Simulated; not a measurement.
## YSi2Rh2, one cell by several methods

```yaml
crystal:
  lattice:
    - [-2.01550, 2.01550, 4.96000]
    - [2.01550, -2.01550, 4.96000]
    - [2.01550, 2.01550, -4.96000]
  atoms:
    - { symbol: Y, position: [0.00000, 0.00000, 0.00000] }
    - { symbol: Si, position: [0.37500, 0.37500, 0.00000] }
    - { symbol: Si, position: [0.62500, 0.62500, 0.00000] }
    - { symbol: Rh, position: [0.75000, 0.25000, 0.50000] }
    - { symbol: Rh, position: [0.25000, 0.75000, 0.50000] }
```

Atoms are numbered in the order listed.

The cell is COD entry 1537998, as deposited and not checked against the literature; nothing was relaxed. Its inner coordinates are ideal values, not refined ones.

Spin polarisation is left out, and whether a magnetic state lies lower isn't shown here.

Levels of theory: DFT, PBE, PAW with the program's default frozen-core files, scalar-relativistic; DFT, PBE, all-electron PAW with datasets made for the crystal, scalar-relativistic; DFT, PBE, all-electron LAPW, scalar-relativistic.

For PAW: a Γ-centred 8×8×11 k mesh, Fermi–Dirac smearing of 0.05 eV, cutoff 420 eV, no spin polarisation; this mesh doesn't keep the crystal's whole symmetry, which leaves small spurious terms. The crystal-made all-electron datasets (AE datasets) take a cutoff of 260 eV at this cell. LAPW targets a basis error of 1 meV/atom. The runs share mesh, smearing and spin set-up. Plane-wave (PAW) pressures include the program's estimate of the Pulay term.

Stress and pressure are positive in compression.

Levels count from the Fermi level.

```tsv
quantity	PAW	AE datasets	LAPW
pressure (GPa)	4.70	4.73	4.72
stress xx (GPa)	4.81	4.83	4.83
stress zz (GPa)	4.49	4.51	4.51
force on Si2, z (eV/Å)	0.782	0.790	0.789
highest filled level at Γ (eV)	-0.088	-0.087	-0.087
lowest empty level at Γ (eV)	2.326	2.326	2.326
highest filled level at M (eV)	-0.088	-0.087	-0.087
lowest empty level at M (eV)	0.084	0.082	0.082
highest filled level at P (eV)	-1.602	-1.603	-1.603
lowest empty level at P (eV)	0.623	0.624	0.624
```

PAW's pressure differs from the LAPW value by -0.03 GPa.

Timing: 3 timed runs behind this (inputs of 5 atoms) took 42 s to 2.7 min of wall time each, on 2 threads (processor not recorded). The program was a development build.
